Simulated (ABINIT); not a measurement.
# SbAs (R3m) in ABINIT: reference runs

How does SbAs come out in PBEsol? The cell is run as given.

All numbers are computed with ABINIT 10.8.3 (patched build); they aren't measurements. Logs are shortened: lines on timing, memory, paths and dates and some standing lists are left out, and cuts for length are marked. The log counts tension as positive stress, the text compression.

## Step 1: The structure

The structure is trigonal, space group R3m (No. 160). Conventional cell: a = 4.065 Å, b = 4.065 Å, c = 11.150 Å, α = 90.00°, β = 90.00°, γ = 120.00°. Sb (site symmetry 3m) is surrounded by 3 As at 2.73 Å. Around As (site symmetry 3m) lie 3 Sb at 2.73 Å.

The cell is a database's computed one.

## Step 2: Single point, PBEsol

run.abi reads:

```
pp_dirpath "./"
pseudos "Sb.upf, As.upf"

acell 3*1.0
rprim
     3.8412729801     2.2177599891     7.0233453433
    -3.8412729801     2.2177599891     7.0233453433
     0.0000000000    -4.4355199781     7.0233453433
ntypat 2
znucl 51 33
natom 2
typat 1 2
xcart
     0.0000000000     0.0000000001     8.5953853658
     0.0000000000     0.0000000000     2.5544198338 Angstrom

ecut 1142.878222 eV

kptopt 1
ngkpt 8 8 8
nshiftk 1
shiftk 0.0 0.0 0.0

ixc -116133

nband 19
occopt 3
tsmear 0.00183747

nstep 100
tolvrs 1.0e-10

iomode 3
prtwf 0
prtden 0
prteig 0
prtebands 0
enunit 2
```

Potentials or basis: PseudoDojo NC SR PBEsol v0.4.1 standard.

The run is started by

```bash
mpirun --bind-to none -np 4 abinit run.abi > log 2>&1
```

run.abo:

```text
.Version 10.8.3 of ABINIT
 Symmetries : space group R3 m (#160); Bravais hR (rhombohedral)
================================================================================
 Values of the parameters that define the memory need of the present run
     intxc =       0    ionmov =       0      iscf =       7    lmnmax =       6
     lnmax =       6     mgfft =      50  mpssoang =       3    mqgrid =    3001
     natom =       2  nloc_mem =       1    nspden =       1   nspinor =       1
    nsppol =       1      nsym =       6    n1xccc =    2501    ntypat =       2
    occopt =       3   xclevel =       2
       mpw =        4686          nfft =      125000          nkpt =          65
================================================================================
================================================================================

--------------------------------------------------------------------------------
------------- Echo of variables that govern the present computation ------------
--------------------------------------------------------------------------------
 -outvars: echo values of preprocessed input variables --------
            acell      1.0000000000E+00  1.0000000000E+00  1.0000000000E+00 Bohr
              amu      1.21753000E+02  7.49215900E+01
             ecut      4.20000000E+01 Hartree
           enunit           2
                       outvar_i_n : Printing only first  50 k-points.
              ixc     -116133
                       outvar_i_n : Printing only first  50 k-points.
         kptrlatt        8    0    0      0    8    0      0    0    8
          kptrlen      6.14603677E+01
            natom           2
            nband          19
            ngfft          50      50      50
             nkpt          65
            nstep         100
             nsym           6
           ntypat           2
                       prtocc : prtvol=0, do not print more k-points.
           occopt           3
           prtden           0
        prtebands           0
           prteig           0
            prtwf           0
            rprim      3.8412729801E+00  2.2177599891E+00  7.0233453433E+00
                      -3.8412729801E+00  2.2177599891E+00  7.0233453433E+00
                       0.0000000000E+00 -4.4355199781E+00  7.0233453433E+00
          spgroup         160
           tolvrs      1.00000000E-10
           tsmear      1.83747000E-03 Hartree
            typat      1  2
                       outvars : Printing only first  50 k-points.
           xangst     -4.4404457742E-17  1.0000013090E-10  8.5953853658E+00
                      -1.2309449377E-16  7.1329144077E-11  2.5544198338E+00
            xcart     -8.3912263903E-17  1.8897285995E-10  1.6242924288E+01
                      -2.3261488084E-16  1.3479254710E-10  4.8271538965E+00
             xred      7.7090159054E-01  7.7090159054E-01  7.7090159051E-01
                       2.2910041017E-01  2.2910041017E-01  2.2910041014E-01
            znucl       51.00000   33.00000

================================================================================

 chkinp: Checking input parameters for consistency.

================================================================================
== DATASET  1 ==================================================================

--- !DatasetInfo
iteration_state: {dtset: 1, }
dimensions: {natom: 2, nkpt: 65, mband: 19, nsppol: 1, nspinor: 1, nspden: 1, mpw: 4686, }
cutoff_energies: {ecut:  42.0, pawecutdg:  -1.0, }
electrons: {nelect:   3.00000000E+01, charge:   0.00000000E+00, occopt:   3.00000000E+00, tsmear:   1.83747000E-03, }
meta: {optdriver: 0, ionmov: 0, optcell: 0, iscf: 7, paral_kgb: 0, }
...

 Real(R)+Recip(G) space primitive vectors, cartesian coordinates (Bohr,Bohr^-1):
 R(1)=  3.8412730  2.2177600  7.0233453  G(1)=  0.1301652  0.0751509  0.0474608
 R(2)= -3.8412730  2.2177600  7.0233453  G(2)= -0.1301652  0.0751509  0.0474608
 R(3)=  0.0000000 -4.4355200  7.0233453  G(3)=  0.0000000 -0.1503018  0.0474608
 Unit cell volume ucvol=  3.5899218E+02 bohr^3
 Angles (23,13,12)=  5.50881542E+01  5.50881542E+01  5.50881542E+01 degrees

 getcut: wavevector=  0.0000  0.0000  0.0000  ngfft=  50  50  50
         ecut(hartree)=     42.000   => boxcut(ratio)=   2.06359

--- Pseudopotential description ------------------------------------------------
- pspini: atom type   1  psp file is ./Sb.upf
12 -116133 2 -1 1434                          pspcod,pspxc,lmax,lloc,mmax
     nproj     2     2     2

- pspini: atom type   2  psp file is ./As.upf
12 -116133 2 -1 1342                          pspcod,pspxc,lmax,lloc,mmax
     nproj     2     2     2

   1.65443890E+03                                ecore*ucvol(ha*bohr**3)
--------------------------------------------------------------------------------

================================================================================

--- !BeginCycle
iteration_state: {dtset: 1, }
solver: {iscf: 7, nstep: 100, nline: 4, wfoptalg: 0, }
tolerances: {tolvrs: 1.00E-10, }
...

     iter   Etot(hartree)      deltaE(h)  residm     vres2
 ETOT  1  -194.75918096117    -1.948E+02 1.673E+00 1.289E+02
 ETOT  2  -196.67606607339    -1.917E+00 5.936E-02 3.845E+02
 ETOT  3  -196.70804861159    -3.198E-02 1.663E-02 6.908E+01
 ETOT  4  -196.71434322495    -6.295E-03 4.515E-03 1.518E+01
 ETOT  5  -196.71589644577    -1.553E-03 1.625E-03 9.959E-03
 ETOT  6  -196.71589822923    -1.783E-06 1.577E-03 1.085E-03
 ETOT  7  -196.71589831876    -8.953E-08 4.387E-04 2.622E-04
 ETOT  8  -196.71589834647    -2.771E-08 1.247E-03 3.740E-06
 ETOT  9  -196.71589834688    -4.083E-10 2.217E-03 2.796E-07
 ETOT 10  -196.71589834691    -2.737E-11 3.160E-03 1.149E-08
 ETOT 11  -196.71589834690     3.524E-12 2.865E-03 1.633E-10
 ETOT 12  -196.71589834690    -2.245E-12 1.764E-03 6.461E-12

 At SCF step   12       vres2   =  6.46E-12 < tolvrs=  1.00E-10 =>converged.

 Cartesian components of stress tensor (hartree/bohr^3)
  sigma(1 1)=  4.63735874E-05  sigma(3 2)= -6.11470619E-14
  sigma(2 2)=  4.63735877E-05  sigma(3 1)=  0.00000000E+00
  sigma(3 3)=  7.54891637E-05  sigma(2 1)=  0.00000000E+00

--- !ResultsGS
iteration_state: {dtset: 1, }
comment   : Summary of ground state results
lattice_vectors:
- [  3.8412730,   2.2177600,   7.0233453, ]
- [ -3.8412730,   2.2177600,   7.0233453, ]
- [  0.0000000,  -4.4355200,   7.0233453, ]
lattice_lengths: [   8.30670,    8.30670,    8.30670, ]
lattice_angles: [ 55.088,  55.088,  55.088, ] # degrees, (23, 13, 12)
lattice_volume:   3.5899218E+02
convergence: {deltae: -2.245E-12, res2:  6.461E-12, residm:  1.764E-03, diffor: null, }
etotal    :  -1.96715898E+02
entropy   :   0.00000000E+00
fermie    :   2.21449938E-01
cartesian_stress_tensor: # hartree/bohr^3
- [  4.63735874E-05,   0.00000000E+00,   0.00000000E+00, ]
- [  0.00000000E+00,   4.63735877E-05,  -6.11470619E-14, ]
- [  0.00000000E+00,  -6.11470619E-14,   7.54891637E-05, ]
pressure_GPa:  -1.6499E+00
xred      :
- [  7.7090E-01,   7.7090E-01,   7.7090E-01, Sb]
- [  2.2910E-01,   2.2910E-01,   2.2910E-01, As]
cartesian_forces: # hartree/bohr
- [ -2.07262213E-19,   1.73408059E-19,  -2.28740523E-03, ]
- [  2.07262213E-19,  -1.73408059E-19,   2.28740523E-03, ]
force_length_stats: {min:   2.28740523E-03, max:   2.28740523E-03, mean:   2.28740523E-03, }
...

 Integrated electronic density in atomic spheres:
 ------------------------------------------------
 Atom  Sphere_radius  Integrated_density
    1        2.00000         11.18649346
    2        2.00000         12.27201911
================================================================================

 ----iterations are completed or convergence reached----

 Mean square residual over all n,k,spin=   15.736E-07; max=  17.643E-04
 reduced coordinates (array xred) for    2 atoms
       0.770901590540      0.770901590540      0.770901590514
       0.229100410165      0.229100410165      0.229100410140
 rms dE/dt=  1.6065E-02; max dE/dt=  1.6067E-02; dE/dt below (all hartree)
    1       0.016067334834      0.016067334834      0.016067334834
    2      -0.016063138922     -0.016063138922     -0.016063138922

 cartesian coordinates (angstrom) at end:
    1     -0.00000000000000     0.00000000010000     8.59538536580000
    2     -0.00000000000000     0.00000000007133     2.55441983380000

 cartesian forces (hartree/bohr) at end:
    1     -0.00000000000000     0.00000000000000    -0.00228740523105
    2      0.00000000000000    -0.00000000000000     0.00228740523105
 frms,max,avg= 1.3206340E-03 2.2874052E-03   0.000E+00  0.000E+00 -2.987E-07 h/b

 cartesian forces (eV/Angstrom) at end:
    1     -0.00000000000000     0.00000000000000    -0.11762310621661
    2      0.00000000000000    -0.00000000000000     0.11762310621661
 frms,max,avg= 6.7909732E-02 1.1762311E-01   0.000E+00  0.000E+00 -1.536E-05 e/A
 length scales=  1.000000000000  1.000000000000  1.000000000000 bohr
              =  0.529177210544  0.529177210544  0.529177210544 angstroms
 Fermi (or HOMO) energy (hartree) =   0.22145   Average Vxc (hartree)=  -0.38297
 Eigenvalues (hartree) for nkpt=  65  k points:
 kpt#   1, nband= 19, wtk=  0.00195, kpt=  0.0000  0.0000  0.0000 (reduced coord)
  -1.10429   -1.10429   -1.10366   -1.10366   -1.10339   -0.85989   -0.85989   -0.85883
  -0.85883   -0.85860   -0.28127    0.01454    0.13583    0.15267    0.15267    0.28719
   0.32305    0.32305    0.44141
      occupation numbers for kpt#   1
   2.00000    2.00000    2.00000    2.00000    2.00000    2.00000    2.00000    2.00000
   2.00000    2.00000    2.00000    2.00000    2.00000    2.00000    2.00000    0.00000
   0.00000    0.00000    0.00000
 prteigrs : prtvol=0 or 1, do not print more k-points.

 Fermi (or HOMO) energy (eV) =   6.02596   Average Vxc (eV)= -10.42120
 Eigenvalues (   eV  ) for nkpt=  65  k points:
 kpt#   1, nband= 19, wtk=  0.00195, kpt=  0.0000  0.0000  0.0000 (reduced coord)
 -30.04924  -30.04924  -30.03220  -30.03220  -30.02484  -23.39880  -23.39880  -23.36984
 -23.36984  -23.36375   -7.65383    0.39574    3.69614    4.15433    4.15433    7.81485
   8.79051    8.79051   12.01150
 prteigrs : prtvol=0 or 1, do not print more k-points.

--- !EnergyTerms
iteration_state     : {dtset: 1, }
comment             : Components of total free energy in Hartree
kinetic             :  1.29308988621053E+02
hartree             :  5.35044854900858E+01
xc                  : -4.59955261510352E+01
Ewald energy        : -1.12000714797246E+02
psp_core            :  4.60856529243906E+00
local_psp           : -1.54720181853908E+02
non_local_psp       : -7.14214519797564E+01
internal            : -1.96715835378367E+02
'-kT*entropy'       : -6.29685374034613E-05
total_energy        : -1.96715898346905E+02
total_energy_eV     : -5.35291229064276E+03
band_energy         : -1.95953106374543E+01
...

 Cartesian components of stress tensor (hartree/bohr^3)
  sigma(1 1)=  4.63735874E-05  sigma(3 2)= -6.11470619E-14
  sigma(2 2)=  4.63735877E-05  sigma(3 1)=  0.00000000E+00
  sigma(3 3)=  7.54891637E-05  sigma(2 1)=  0.00000000E+00

-Cartesian components of stress tensor (GPa)         [Pressure= -1.6499E+00 GPa]
- sigma(1 1)=  1.36435805E+00  sigma(3 2)= -1.79900867E-09
- sigma(2 2)=  1.36435805E+00  sigma(3 1)=  0.00000000E+00
- sigma(3 3)=  2.22096787E+00  sigma(2 1)=  0.00000000E+00

== END DATASET(S) ==============================================================
================================================================================

 -outvars: echo values of variables after computation  --------
            acell      1.0000000000E+00  1.0000000000E+00  1.0000000000E+00 Bohr
           etotal     -1.9671589835E+02
            fcart     -2.0726221295E-19  1.7340805888E-19 -2.2874052311E-03
                       2.0726221295E-19 -1.7340805888E-19  2.2874052311E-03
            rprim      3.8412729801E+00  2.2177599891E+00  7.0233453433E+00
                      -3.8412729801E+00  2.2177599891E+00  7.0233453433E+00
                       0.0000000000E+00 -4.4355199781E+00  7.0233453433E+00
           strten      4.6373587414E-05  4.6373587703E-05  7.5489163687E-05
                      -6.1147061936E-14  0.0000000000E+00  0.0000000000E+00
           xangst     -4.4404457742E-17  1.0000013090E-10  8.5953853658E+00
                      -1.2309449377E-16  7.1329144077E-11  2.5544198338E+00
             xred      7.7090159054E-01  7.7090159054E-01  7.7090159051E-01
                       2.2910041017E-01  2.2910041017E-01  2.2910041014E-01
 Calculation completed.
```

Run time: 70 s. Hardware: 4 MPI ranks of Intel Xeon Platinum 8488C (Sapphire Rapids), shared host; peak memory 0.44 GiB.

What came out:

| Property | Result |
| --- | --- |
| Free energy | -5352.9123 eV |
| Pressure | -1.6 GPa |
| Largest force | 0.118 eV/Å |
| Band gap on the k mesh | none (metal or under the smearing width) |
| Valence electrons inside the program's atomic spheres | Sb 11.19; As 12.27 |

Forces on the atoms (eV/Å):
```
Sb   0.000  0.000 -0.118
As   0.000  0.000  0.118
```

Stress tensor (GPa, compression positive):
```
-1.36  0.00  0.00
 0.00 -1.36  0.00
 0.00  0.00 -2.22
```

The run has no spin-orbit coupling, so splittings on Sb are missing.
